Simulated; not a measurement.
## Structures of TaRu: which is lowest?

Plane-wave DFT with scalar-relativistic PAW potentials, cutoff 420 eV, Γ-centred meshes chosen by cell and gap, Gaussian smearing with energies taken to zero width. Every cell was relaxed (cell and atoms) in a run of its own, within the symmetry of its start. Functional: PBE+D3(BJ).

Relaxed structures (starts from databases or built by putting these elements on another compound's sites):
A. Pm-3m, 2 atoms in the computed cell, a = 3.146 Å; sites (symmetry × multiplicity) Ta m-3m × 1, Ru m-3m × 1; start: database
B. P4/mmm, 2 atoms in the computed cell, a = 3.030 Å, c = 3.392 Å; sites (symmetry × multiplicity) Ta 4/mmm × 1, Ru 4/mmm × 1; start: database

Q: Rank them by energy. Could pressure change the order?

A:
```csv
structure,group,E − E(lowest) (meV/atom),V (Å³/atom),gap on mesh (eV)
B,P4/mmm,0.0,15.57,0.00
A,Pm-3m,37,15.57,0.00
```

B is lowest, 37 meV/atom under A. The two lowest differ in volume by under 3 %, too little for a first-order estimate of what pressure does to that pair (other pairs aren't weighed here); with rigid cells even 3 % in favour of the higher one would need about 13 GPa. Other structures may lie lower than all of these, and vibrations aren't counted.

Spin-orbit coupling is left out, which matters for the bands of heavy elements.

Time and hardware: of two timed runs behind this (PBE+D3(BJ) cell relaxation; inputs of 2 atoms), the shorter took 23 s of wall time and the longer 42 s, on one thread (processor not recorded). The program was a development build.
